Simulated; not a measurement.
**SrCd: course of a relaxation**

Computed with an electronic-structure code, DFT r2SCAN, scalar-relativistic, plane waves, PAW. Settings: 500 eV cutoff, 14×14×14 k-mesh, Gaussian smearing of 0.10 eV, no spin polarisation.

What was changed: uniaxial strain along a, with b, c and atoms relaxed: +2.0 %.

Command:

```bash
dft run input.yaml --threads 1 --pin off --max-ram 2560MiB --backend cpu --events-out ev --progress --plain --runs-dir out
```

Input:

```yaml
crystal:
  lattice:
    - [4.1249825057, 0.0, 0.0]
    - [0.0, 4.0238799933, 0.0]
    - [0.0, 0.0, 4.0238799933]
  atoms:
    - { symbol: Sr, position: [0.5, 0.5, 0.5] }
    - { symbol: Cd, position: [0.0, 0.0, 0.0] }
basis:
  ecutwfc: 500
kpoints:
  mp_grid: { grid: [14, 14, 14] }
hamiltonian:
  xc: r2scan
scf:
  occupations: { method: gaussian, width: 0.1 }
output:
  forces: true
  stress: true
  eigenvalues: true
relax:
  adjacent_minimum: "off"
  f_tol: 0.008
  max_steps: 40
  cell: { stress_tol: 0.015, fix: [a, angles] }
```

F is the free energy. Steps run on the plane waves of an earlier cell, but the last one, and at times one on the way, on a freshly chosen basis, so a repeated geometry can differ a little in energy. The held parts of the cell keep their stress, so P needn't end at zero.

Steps:

| step | F − F(1) (eV) | largest force component (eV/Å) | V (Å³/atom) | P (GPa) |
| --- | --- | --- | --- | --- |
| 1 | 0.0000 | 0.000 | 33.395 | -0.33 |
| 2 | -0.0002 | 0.000 | 33.308 | -0.26 |
| 3 | -0.0002 | 0.000 | 33.245 | -0.21 |
| 4 | -0.0001 | 0.000 | 33.245 | -0.21 |

Relaxed structure:

```
CELL_PARAMETERS angstrom
4.12498 0.00000 0.00000
0.00000 4.01480 0.00000
0.00000 0.00000 4.01480
ATOMIC_POSITIONS crystal
Sr 0.50000 0.50000 0.50000
Cd 0.00000 0.00000 0.00000
```

It takes space group P4/mmm (No. 123, tetragonal). Conventional cell: a = 4.015 Å, b = 4.015 Å, c = 4.125 Å, α = 90.00°, β = 90.00°, γ = 90.00°. Sr (site symmetry 4/mmm) has 8 Cd at 3.51 Å and 6 Sr at 4.01 to 4.12 Å as nearest neighbours. Around Cd (site symmetry 4/mmm) lie 8 Sr at 3.51 Å and 6 Cd at 4.01 to 4.12 Å.

The run converged. The run took 110 s on 1 thread of AMD EPYC 7R43 64-Core Processor (Zen 3), on a shared host, peak memory 0.82 GiB.